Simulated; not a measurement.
# GaAs: do energies and stresses tell the same story?

Theory: DFT PBE, scalar-relativistic, plane waves, PAW.

Settings: cutoff 420 eV, Γ-centred mesh 12×12×6 on the computed 4-atom cell, Gaussian smearing of 0.02 eV; no spin polarisation.

Relaxed cell: P6_3mc, a = 4.049 Å, b = 4.049 Å, c = 6.673 Å, α = 90.00°, β = 90.00°, γ = 120.00°, 4 atoms in the primitive cell. This wurtzite form isn't the usual stable structure of the compound.

Energies at zero smearing and pressures from the stress tensor, at volumes with shape and atoms relaxed:
| V (Å³/atom) | E − E(first) (meV/atom) | P (GPa) |
| --- | --- | --- |
| 20.845 | 0.00 | 10.50 |
| 21.556 | -38.99 | 7.18 |
| 22.267 | -64.45 | 4.38 |
| 22.977 | -78.50 | 2.02 |
| 23.688 | -82.93 | 0.03 |
| 24.399 | -79.26 | -1.62 |
| 25.109 | -68.86 | -3.03 |
| 26.057 | -46.21 | -4.57 |

Problem. Check P = −dE/dV between neighbouring volumes, and get the bulk modulus from the pressures alone.

Solution. With 1 eV/Å³ = 160.2 GPa:
```json
{"middle V (Å³/atom)": "21.201", "−ΔE/ΔV (GPa)": "8.791", "mean P (GPa)": "8.839"}
{"middle V (Å³/atom)": "21.911", "−ΔE/ΔV (GPa)": "5.740", "mean P (GPa)": "5.780"}
{"middle V (Å³/atom)": "22.622", "−ΔE/ΔV (GPa)": "3.167", "mean P (GPa)": "3.201"}
{"middle V (Å³/atom)": "23.333", "−ΔE/ΔV (GPa)": "0.998", "mean P (GPa)": "1.026"}
{"middle V (Å³/atom)": "24.043", "−ΔE/ΔV (GPa)": "-0.826", "mean P (GPa)": "-0.795"}
{"middle V (Å³/atom)": "24.754", "−ΔE/ΔV (GPa)": "-2.345", "mean P (GPa)": "-2.326"}
{"middle V (Å³/atom)": "25.583", "−ΔE/ΔV (GPa)": "-3.830", "mean P (GPa)": "-3.799"}
```

The two differ by 0.05 GPa at most. The mean of two end pressures misses the average over a step by about ΔV² P″/12, up to 0.05 GPa here; with that taken off 0.01 GPa remains. Around V = 23.688 Å³/atom, the two neighbours give B = −V ΔP/ΔV = 23.688 × 3.64 / 1.421 = 60.7 GPa, against B0 = 60.3 GPa from the Birch–Murnaghan fit of the energies.

Wall times with 4 atoms in the input, where recorded: PBE fixed-volume relaxation (7 runs), 46 to 79 s each; PBE cell relaxation, 1.7 min; PBE single point, 2.3 min. They ran on one thread of Arm Neoverse V1. Launch command: `dft run input.yaml --threads 1 --pin off --max-ram 2560MiB --backend cpu --events-out ev --progress --plain --runs-dir out`. The times give a sense of scale, and aren't a controlled comparison. The hosts were shared with other jobs. The program was a development build.
